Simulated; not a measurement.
**Mechanical response of AlP (F-43m)**

```xyz
2
Lattice="0.0000 2.7392 2.7392 2.7392 0.0000 2.7392 2.7392 2.7392 0.0000" Properties=species:S:1:pos:R:3 pbc="T T T"
Al    0.0000    0.0000    0.0000
P     4.1088    4.1088    4.1088
```

Conventional cell: a = 5.478 Å, b = 5.478 Å, c = 5.478 Å, α = 90.00°, β = 90.00°, γ = 90.00°. Al (atom 1) is surrounded by 4 P at 2.37 Å. P (atom 2) is surrounded by 4 Al at 2.37 Å.

Computed, not measured; unless marked otherwise by r²SCAN, all-electron LAPW, scalar-relativistic. k mesh 8×8×8, fixed occupations, basis error target 1 meV/atom. The cell was relaxed by PAW under this functional.

The cell is cubic and carries a residual pressure of -0.01 GPa at this level. Each strain component that symmetry leaves independent is applied at ±0.005, the ions relax wherever a strain frees them, and the stress (tension positive, GPa) is read. Shears are engineering strains, γ = 2ε.

```
strain    size      σxx      σyy      σzz      σyz     σxz     σxy
    xx  -0.005  -0.6786  -0.3301  -0.3301   0.0000  0.0000  0.0000
    xx  +0.005   0.6928   0.3368   0.3368   0.0000  0.0000  0.0000
    yz  -0.005   0.0100   0.0086   0.0086  -0.3338  0.0000  0.0000
    yz  +0.005   0.0100   0.0086   0.0086   0.3338  0.0000  0.0000
```

A central difference gives one constant, for example C11 ≈ (0.6928 − (-0.6786))/(0.01) = 137.1 GPa; the program then imposes the crystal's symmetry on the whole matrix.

**Question.** What are the independent elastic constants?

**Answer.** C11 = 137.1, C12 = 66.7, C44 = 66.8 GPa.

**Question.** Do they meet the Born conditions?

**Answer.** C11 − C12 = 70.5, C11 + 2C12 = 270.5 and C44 = 66.8 GPa must all be positive, so the crystal is elastically stable; that says nothing yet of its phonons.

**Question.** What moduli does a random aggregate of grains have?

**Answer.** B = (C11 + 2C12)/3 = 90.2 GPa. G_V = (C11 − C12 + 3C44)/5 = 54.1 and G_R = 5(C11 − C12)C44/(4C44 + 3(C11 − C12)) = 49.2, so G_H = 51.6 GPa. Then E = 9BG/(3B + G) = 130.1 GPa, ν = (3B − 2G)/(6B + 2G) = 0.260 and B/G = 1.75, on the brittle side of Pugh's 1.75 (a rule of thumb, made for metals; it doesn't predict ductility here).

**Question.** With the density of 2.341 g/cm³, how fast does sound travel, and what Debye temperature follows?

**Answer.** 

```json
{"direction": "[100]", "slow (m/s)": "5340", "middle (m/s)": "5340", "fast (m/s)": "7654"}
{"direction": "[110]", "slow (m/s)": "3879", "middle (m/s)": "5340", "fast (m/s)": "8488"}
{"direction": "[111]", "slow (m/s)": "4420", "middle (m/s)": "4420", "fast (m/s)": "8748"}
```

The mean of v⁻³ over directions and branches gives v_m = 5180 m/s and θ_D = (ħ/k_B) v_m (6π²n)^(1/3) = 563 K, n being atoms per volume. Young's modulus spans 94 to 161 GPa over directions, and the universal anisotropy index is 0.51.

**Question.** How far do the constants move if PAW replaces LAPW in the same cell?

**Answer.** 

| constant | LAPW (GPa) | PAW (GPa) | difference |
| --- | --- | --- | --- |
| C11 | 137.1 | 137.4 | 0.3 |
| C12 | 66.7 | 67.2 | 0.5 |
| C44 | 66.8 | 66.9 | 0.1 |

**Question.** How do the constants change if the ions are clamped to the homogeneous strain?

**Answer.** Clamped values, with the change against relaxed ions: C11 = 137.1 (+0.0), C12 = 66.7 (+0.0), C44 = 91.5 (+24.7) GPa.

Known limits: constants at zero field, no piezoelectric stiffening; the frozen-core PAW files of the compared runs were fitted under PBE, their cores solved anew for this functional.

Time and hardware: 3 timed runs behind this (r2SCAN elastic-constant; inputs of 2 atoms) needed 58 s to 2.3 min of wall time each, on one thread of Arm Neoverse V1. Launch command: `dft run input.yaml --threads 1 --pin off --max-ram 2560MiB --backend cpu --events-out ev --progress --plain --runs-dir out`. The hosts were shared, so the times are rough. The program was a development build.
